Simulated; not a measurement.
# Ta2CN (P4/mmm): equation of state, part 2 of 2

Earlier steps stand in the parts before.

**3. Single point, PBEsol, 10.59 Å³/atom (volume scaled by 0.96)**

The input, input.yaml:

```yaml
crystal:
  lattice:
    - [3.1042379082, 0.0, 0.0]
    - [0.0, 3.1042379082, 0.0]
    - [0.0, 0.0, 4.3974534255]
  atoms:
    - { symbol: Ta, position: [0.5, 0.5, 0.5] }
    - { symbol: Ta, position: [0.0, 0.0, 0.0] }
    - { symbol: "N", position: [0.5, 0.5, 0.0] }
    - { symbol: C, position: [0.0, 0.0, 0.5] }
hamiltonian:
  xc: pbesol
  pseudopotentials: { kind: paw }
kpoints:
  mp_grid: { grid: [8, 8, 6] }
scf:
  occupations: { method: fermi_dirac, width: 0.05 }
output:
  forces: true
  stress: true
  eigenvalues: true
```

Potentials or basis: built-in PAW.

Started as:

```console
dft run input.yaml --threads 2 --pin off --max-ram 5632MiB --backend cpu --events-out ev --progress --plain --runs-dir out
```

The program printed:

```text
Warning: RAYON_NUM_THREADS=2 ignored (pool sized by the plan → 2); use --threads N
Engine: dft, x86_64-unknown-linux-gnu
Pseudopotentials: kind: paw
Pseudopotential: Ta, paw, valence charge 13, recommended cutoff 420 eV (normal), Ta.paw
Pseudopotential: N, paw, valence charge 5, recommended cutoff 420 eV (normal), N.paw
Pseudopotential: C, paw, valence charge 4, recommended cutoff 420 eV (normal), C.paw
Functional definition: PBEsol
  exchange = pbesol_x
  correlation = pbesol_c
Crystal: 4 atoms, lattice volume = 42.375 Å³
Basis set: ecut = 420 eV, 823 PW (Γ), exchange–correlation on 48×48×60 points (8 copies of the dense FFT grid, shifted against one another)
Bands: 22, of which v1, the nominal top of the filled ones, is band 18 counted from 1 (17 counted from 0)
Symmetry: 16 space group operations
Space group: P4/mmm (ITA 123), of the structure as read, at distance tolerance 3.5e-5 Å
k-points: 60 of 384
Non-local potential: Ta, projectors of the file, l = 0: 3, l = 1: 2, l = 2: 2, l = 3: 1
Non-local potential: N, projectors of the file, l = 0: 2, l = 1: 2, l = 2: 1
Non-local potential: C, projectors of the file, l = 0: 2, l = 1: 2, l = 2: 1
PAW form: soft (Blöchl's): semilocal exchange-correlation on the pseudo side does not see the compensation charge
PAW frozen core: Ta, regenerated for the run's functional, and the local potential with it (the file was generated under x = pbe(κ = 0.804, μ = 0.2195149727645171), c = pbe(β = 0.06672455060314922))
PAW frozen core: N, regenerated for the run's functional, and the local potential with it (the file was generated under x = pbe(κ = 0.804, μ = 0.2195149727645171), c = pbe(β = 0.06672455060314922))
PAW frozen core: C, regenerated for the run's functional, and the local potential with it (the file was generated under x = pbe(κ = 0.804, μ = 0.2195149727645171), c = pbe(β = 0.06672455060314922))
PAW one-centre angular grid: Ta, 590 points (default); XC on 64 Gauss nodes
PAW one-centre angular grid: N, 110 points (default); XC on 64 Gauss nodes
PAW one-centre angular grid: C, 110 points (default); XC on 64 Gauss nodes
Initial density: superposition of atomic densities (neutral atoms: chi_scale 0, normalization atom), corrected by the library's trained network
Initial wavefunctions: pseudopotential atomic-orbital guess
Functional: x = pbesol(κ = 0.804, μ = 0.12345679012345678), c = pbesol(β = 0.046)
SCF iter   1: F=—  HF=-20241.730321 eV  |F-HF|=—  |Δ(HF+E_count)|=         —  Δρ=1.42e-2  dr2=9.37e-2  ethr=1.77e-3  ⟨swp⟩=5.9  Hψ=12645  notcnv=0  defer=14
automatic band count: the SCF goes on with 26 bands, as 22 were too few: the levels above may hold too much charge
preconditioner: auto → Kerker (q_TF=auto, 2.643 Å⁻¹)  [metal: Δε(μ)=0.068 eV  Ē_g=10.839 eV  σ=0.050 eV  W_gap=0.33  n_scr=14 (ndim 8)  ℏωp=24.9 eV  f_vac=0.000  D(μ)=0.82/eV (n_scr^D=2)]
SCF iter   2: F=—  HF=-20241.707984 eV  |F-HF|=—  |Δ(HF+E_count)|=   2.23e-2  Δρ=2.76e-3  dr2=3.00e-3  ethr=2.68e-4  ⟨swp⟩=2.0  Hψ=2529  notcnv=0  defer=110
SCF iter   3: F=—  HF=-20241.707511 eV  |F-HF|=—  |Δ(HF+E_count)|=   4.73e-4  Δρ=1.23e-3  dr2=4.07e-4  ethr=8.57e-6  ⟨swp⟩=2.1  Hψ=1779  notcnv=0  defer=111
SCF iter   4: F=—  HF=-20241.707500 eV  |F-HF|=—  |Δ(HF+E_count)|=   1.10e-5  Δρ=2.64e-4  dr2=1.59e-5  ethr=1.16e-6  ⟨swp⟩=2.4  Hψ=1937  notcnv=0  defer=111
SCF iter   5: F=—  HF=-20241.707554 eV  |F-HF|=—  |Δ(HF+E_count)|=   5.43e-5  Δρ=4.27e-5  dr2=6.06e-7  ethr=4.55e-8  ⟨swp⟩=2.4  Hψ=2155  notcnv=0  defer=111
SCF iter   6: F=-20241.707554 eV  HF=-20241.707554 eV  |F-HF|=2.68e-8  |Δ(HF+E_count)|=   1.10e-8  Δρ=1.01e-5  dr2=4.55e-8  ethr=2.86e-10  ⟨swp⟩=8.7  Hψ=6474  notcnv=0
SCF 1 converged in 6 iterations: F = -20241.707554 eV  dr2 = 4.55e-8
SCF converged after 6 iterations
Free energy (F): -20241.707554 eV
Harris-Foulkes:  -20241.707554 eV  (|F-HF|=2.68e-8)
Internal energy: -20241.699943 eV  (E = F + TS)
E sigma→0 (E₀):  -20241.703749 eV
Entropy (-TS):   -0.007611 eV (-1.903 meV/atom)
Fermi energy:    21.287038 eV
--- Per-component energies (eV) ---
  E_band       = -96.992093
  E_kinetic    = 960.517481
  E_local      = -1114.224335  (includes V_loc(G=0)·N_el)
  E_nonlocal   = 107.122775
  E_hartree    = 378.010050
  E_xc         = -545.498922
  E_vxc        = -548.625624  (∫ρ·V_xc dr)
  E_paw        = -16763.829271  (= ΣΔE_a)
  E_vpaw       = -257.803614  (= ΣTr[D̂ρ^β])
  E_aug_tail   = 0.000390  (compensation charges beyond the density's cutoff)
  E_ewald      = -3264.274604
  E_core_change = 0.476492  (= ΣΔE_core)
  E_smearing   = -0.007611  (= −TS)
  E_closure    = 0.000000  (closes the sum)
  Σ components = -20241.707554   (vs F -20241.707554, Δ=0.00e0)
--- Forces (eV/Å), atoms counted from 1 ---
  atom   1  Ta     0.00000000     0.00000000     0.00000000
  atom   2  Ta    -0.00000000    -0.00000000     0.00000000
  atom   3  N      0.00000000     0.00000000     0.00000000
  atom   4  C     -0.00000000     0.00000000     0.00000000
  max |Σ_I F_I| component: 2.17e-30 eV/Å
--- Stress (GPa, compression-positive) ---
        3.709626       0.000000       0.000000
        0.000000       3.709626       0.000000
        0.000000       0.000000       3.147617
  P = ⅓ Tr σ = 3.5223 GPa (35.223 kbar)
--- Band table (eV; the first three rows and the last of 60) ---
  k-point 0: bands = ["-47.8688", "-47.6408", "-14.7896", "-14.4023", "-14.4023", "-14.0418", "-13.9911", "-13.9911", "3.0569", "7.1295", "15.2995", "16.0198", "17.0881", "17.0881", "19.2565", "19.3990", "19.4279", "19.4279", "20.0029", "20.0029", "21.5602", "21.5705", "23.6515", "24.3060", "25.1899", "25.1899"]
  k-point 1: bands = ["-47.8672", "-47.6425", "-14.7465", "-14.3893", "-14.3893", "-14.0999", "-14.0047", "-14.0047", "3.2362", "7.2792", "14.7351", "16.1818", "16.9194", "16.9194", "17.5414", "18.9958", "18.9958", "19.0635", "20.8311", "20.8311", "21.6860", "22.9636", "23.4834", "24.9520", "25.1705", "25.1705"]
  k-point 2: bands = ["-47.8639", "-47.6458", "-14.6243", "-14.3602", "-14.3602", "-14.2518", "-14.0349", "-14.0349", "3.6320", "7.5970", "13.8146", "15.5337", "16.6435", "16.6435", "16.6516", "18.2784", "18.6207", "18.6207", "22.0124", "22.1857", "22.1857", "23.0549", "23.7093", "24.8395", "24.8395", "26.6454"]
  k-point 59: bands = ["-47.8230", "-47.6088", "-14.7216", "-14.7216", "-14.4311", "-14.4311", "-14.3637", "-14.3433", "4.5007", "9.0595", "13.9755", "14.6514", "14.6514", "15.5048", "15.8270", "15.8270", "21.3317", "21.3317", "22.5759", "22.5759", "25.0461", "25.3632", "25.5552", "26.1192", "26.1490", "27.8995"]
```

It took 1.1 s on 2 threads of Intel Xeon 6975P-C (Granite Rapids), shared host; peak memory 0.38 GiB.

Results:

| Quantity | Value |
| --- | --- |
| Free energy | -20241.7076 eV |
| Pressure | 3.5 GPa |
| Band gap on the k mesh | none (metal or under the smearing width) |

Caveat: the pressure holds a Pulay correction of +0.4 GPa for the finite cutoff; the PAW data sets come from PBE, with cores solved anew for the run's functional, which leaves a small shift of forces and pressure.

**4. Single point, PBEsol, 10.81 Å³/atom (volume scaled by 0.98)**

input.yaml, as its differences from that of step 3:

```diff
@@ -2,5 +2,5 @@
   lattice:
-    - [3.1042379082, 0.0, 0.0]
-    - [0.0, 3.1042379082, 0.0]
-    - [0.0, 0.0, 4.3974534255]
+    - [3.125647122, 0.0, 0.0]
+    - [0.0, 3.125647122, 0.0]
+    - [0.0, 0.0, 4.4277816489]
   atoms:
```

Started as:

```console
dft run input.yaml --threads 2 --pin off --max-ram 5632MiB --backend cpu --events-out ev --progress --plain --runs-dir out
```

Run time: 1.1 s. Hardware: 2 threads of Intel Xeon 6975P-C (Granite Rapids), shared host; peak memory 0.38 GiB.

Results (log left out):

```
Free energy            : -20241.7067 eV
Pressure               : -3.7 GPa
Band gap on the k mesh : none (metal or under the smearing width)
```

Caveat: the pressure holds a Pulay correction of +0.4 GPa for the finite cutoff; the PAW data sets come from PBE, with cores solved anew for the run's functional, which leaves a small shift of forces and pressure.

**5. Single point, PBEsol, 11.04 Å³/atom**

input.yaml, as its differences from that of step 4:

```diff
@@ -2,5 +2,5 @@
   lattice:
-    - [3.125647122, 0.0, 0.0]
-    - [0.0, 3.125647122, 0.0]
-    - [0.0, 0.0, 4.4277816489]
+    - [3.146767, 0.0, 0.0]
+    - [0.0, 3.146767, 0.0]
+    - [0.0, 0.0, 4.4577]
   atoms:
```

Started as:

```console
dft run input.yaml --threads 2 --pin off --max-ram 5632MiB --backend cpu --events-out ev --progress --plain --runs-dir out
```

It took 1.1 s on 2 threads of Intel Xeon 6975P-C (Granite Rapids), shared host; peak memory 0.37 GiB.

It converged, with:

| Quantity | Value |
| --- | --- |
| Free energy | -20241.6681 eV |
| Pressure | -10.2 GPa |
| Band gap on the k mesh | none (metal or under the smearing width) |

Caveat: the pressure holds a Pulay correction of +0.4 GPa for the finite cutoff; the PAW data sets come from PBE, with cores solved anew for the run's functional, which leaves a small shift of forces and pressure.

**6. Single point, PBEsol, 11.26 Å³/atom (volume scaled by 1.02)**

input.yaml, as its differences from that of step 5:

```diff
@@ -2,5 +2,5 @@
   lattice:
-    - [3.146767, 0.0, 0.0]
-    - [0.0, 3.146767, 0.0]
-    - [0.0, 0.0, 4.4577]
+    - [3.1676071239, 0.0, 0.0]
+    - [0.0, 3.1676071239, 0.0]
+    - [0.0, 0.0, 4.4872220524]
   atoms:
```

Potentials or basis: built-in PAW.

Started as:

```console
dft run input.yaml --threads 2 --pin off --max-ram 5632MiB --backend cpu --events-out ev --progress --plain --runs-dir out
```

Wall time 1.1 s (2 threads of Intel Xeon 6975P-C (Granite Rapids), shared host); peak memory 0.37 GiB.

It converged, with:

* Free energy: -20241.5959 eV
* Pressure: -16.0 GPa
* Band gap on the k mesh: none (metal or under the smearing width)

Caveat: the pressure holds a Pulay correction of +0.4 GPa for the finite cutoff; the PAW data sets come from PBE, with cores solved anew for the run's functional, which leaves a small shift of forces and pressure.

**7. Single point, PBEsol, 11.48 Å³/atom (volume scaled by 1.04)**

input.yaml, as its differences from that of step 6:

```diff
@@ -2,5 +2,5 @@
   lattice:
-    - [3.1676071239, 0.0, 0.0]
-    - [0.0, 3.1676071239, 0.0]
-    - [0.0, 0.0, 4.4872220524]
+    - [3.1881765777, 0.0, 0.0]
+    - [0.0, 3.1881765777, 0.0]
+    - [0.0, 0.0, 4.5163606744]
   atoms:
@@ -21 +21,5 @@
   eigenvalues: true
+  write_density: true
+  write_potential: true
+  elf: true
+  volumetric_format: npy
```

Started as:

```console
dft run input.yaml --threads 2 --pin off --max-ram 5632MiB --backend cpu --events-out ev --progress --plain --runs-dir out
```

It took 1.4 s on 2 threads of Intel Xeon 6975P-C (Granite Rapids), shared host; peak memory 0.39 GiB.

It converged, with:

```
Free energy            : -20241.4933 eV
Pressure               : -21.2 GPa
Band gap on the k mesh : none (metal or under the smearing width)
```

Caveat: the pressure holds a Pulay correction of +0.4 GPa for the finite cutoff; the PAW data sets come from PBE, with cores solved anew for the run's functional, which leaves a small shift of forces and pressure.

**8. Single point, PBEsol, 11.70 Å³/atom (volume scaled by 1.06)**

input.yaml, as its differences from that of step 7:

```diff
@@ -2,5 +2,5 @@
   lattice:
-    - [3.1881765777, 0.0, 0.0]
-    - [0.0, 3.1881765777, 0.0]
-    - [0.0, 0.0, 4.5163606744]
+    - [3.2084839824, 0.0, 0.0]
+    - [0.0, 3.2084839824, 0.0]
+    - [0.0, 0.0, 4.5451280785]
   atoms:
@@ -21,5 +21 @@
   eigenvalues: true
-  write_density: true
-  write_potential: true
-  elf: true
-  volumetric_format: npy
```

Started as:

```console
dft run input.yaml --threads 2 --pin off --max-ram 5632MiB --backend cpu --events-out ev --progress --plain --runs-dir out
```

It took 1.1 s on 2 threads of Intel Xeon 6975P-C (Granite Rapids), shared host; peak memory 0.38 GiB.

The run converged. Its results:

* Free energy: -20241.3636 eV
* Pressure: -25.8 GPa
* Band gap on the k mesh: none (metal or under the smearing width)

Caveat: the pressure holds a Pulay correction of +0.4 GPa for the finite cutoff; the PAW data sets come from PBE, with cores solved anew for the run's functional, which leaves a small shift of forces and pressure.

**9. Equation of state, PBEsol**

Potentials or basis: built-in PAW.

No new run: the results of the series are fitted here.

What came out:

- Equilibrium volume: 10.70 Å³/atom
- Bulk modulus at fixed shape and positions: 351 GPa
- Pressure derivative of the bulk modulus: 4.3

Energy against volume, from the lowest point:
| volume (Å³/atom) | energy (meV/atom) |
| --- | --- |
| 10.373 | 10.30 |
| 10.594 | 0.00 |
| 10.814 | 0.21 |
| 11.035 | 9.85 |
| 11.256 | 27.92 |
| 11.477 | 53.55 |
| 11.697 | 85.98 |

Caveat: the cell was scaled at fixed shape and fractional positions, which overstates the stiffness of a crystal with free parameters, most of all of layers and chains.
